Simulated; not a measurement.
BaH2 (P6_3/mmc) from a database of computed structures, relaxed with r2SCAN. The symmetry is P6_3/mmc (No. 194, hexagonal); conventional cell a = 4.437 Å, c = 6.003 Å, 17.05 Å³ an atom. Ba has 11 H at 2.56–3.00 Å; H has 5 Ba at 2.56–3.00 Å; H has 6 Ba at 2.97 Å.

The axes x, y and z are those of this cell:
```
CELL_PARAMETERS angstrom
4.43652 0.00000 0.00000
-2.21826 3.84214 0.00000
0.00000 0.00000 6.00265
ATOMIC_POSITIONS crystal
Ba 0.66667 0.33333 0.75000
Ba 0.33333 0.66667 0.25000
H 0.33333 0.66667 0.75000
H 0.66667 0.33333 0.25000
H 0.00000 0.00000 0.50000
H 0.00000 0.00000 0.00000
```

Unstrained: With PBE the valence top lies at Γ and the conduction bottom at H, 1.798 eV higher; the smallest vertical gap, at Γ–A (0.50 of the way from Γ), is 2.829 eV. The r2SCAN gap is indirect, 2.281 eV (Γ to H), below the direct gap of 3.296 eV at Γ–A (0.50 of the way from Γ). HSE06 gives an indirect gap of 2.663 eV, from Γ to H; the least direct gap is 3.736 eV at Γ–A (0.50 of the way from Γ). Meshes: PBE 6×6×4, r2SCAN 6×6×4, HSE06 6×6×4. Strains are changes of length per length. After each strain the atoms were relaxed again with r2SCAN in this cell and within any symmetry left, so distortions that break it or need a larger cell weren't tested; points keep the names that they have in the unstrained zone. No spin polarisation and no zero-point or thermal motion.

(1) Apply isotropic -2.06 % on every length. How far does the gap move, against the unstrained cell?

(2) Estimate what isotropic +4.13 % on every length does to the gap.

(3) Estimate what uniaxial -4.8 % along z, other directions held does to the gap.

(4) Order the strained cells by their HSE06 gap, smallest first.
A. uniaxial -4.8 % along z, other directions held
B. isotropic -2.06 % on every length
C. isotropic +4.13 % on every length

Results:

(1) PBE: the gap goes from 1.798 to 1.835 eV (+0.037 eV). r2SCAN: the gap goes from 2.281 to 2.331 eV (+0.050 eV). HSE06: the gap goes from 2.663 to 2.714 eV (+0.051 eV). The r2SCAN energy rises by 7.8 meV an atom.

(2) PBE: the gap goes from 1.798 to 1.732 eV (-0.065 eV). r2SCAN: the gap goes from 2.281 to 2.194 eV (-0.087 eV). HSE06: the gap goes from 2.663 to 2.571 eV (-0.092 eV). The r2SCAN energy rises by 26.0 meV an atom.

(3) PBE: the gap goes from 1.798 to 1.989 eV (+0.191 eV); the edges go from Γ → H to Γ–A (0.42) → H. r2SCAN: the gap goes from 2.281 to 2.495 eV (+0.214 eV); the edges go from Γ → H to Γ–A (0.42) → H. HSE06: the gap goes from 2.663 to 2.876 eV (+0.213 eV); the edges go from Γ → H to Γ–A (0.42) → H. The r2SCAN energy rises by 6.2 meV an atom.

(4) C (2.57 eV), B (2.71 eV), A (2.88 eV).

The runs are scalar-relativistic, without spin-orbit coupling.

Where an edge lies off the special points, it is a point of the mesh or the k point where a search put PBE's edge or least direct gap, reused for the other functionals, whose own edges may lie a little apart.

The meshes of the hybrids are coarse, so their gaps aren't converged to the digits shown.

Wall-clock times with 6 atoms in the input: PBE single point (4 runs), 1.1 to 1.2 s each; r2SCAN single point (4 runs), 2.6 to 2.8 s each; HSE06 single point (4 runs), 70 to 97 s each. They ran on 4 threads of Arm Neoverse V1. Launch command: `dft run input.yaml --threads 4 --pin off --max-ram 4608MiB --backend cpu --events-out ev --progress --plain --runs-dir out`. This isn't a like-for-like benchmark. The hosts were shared with other jobs. The program was a development build.
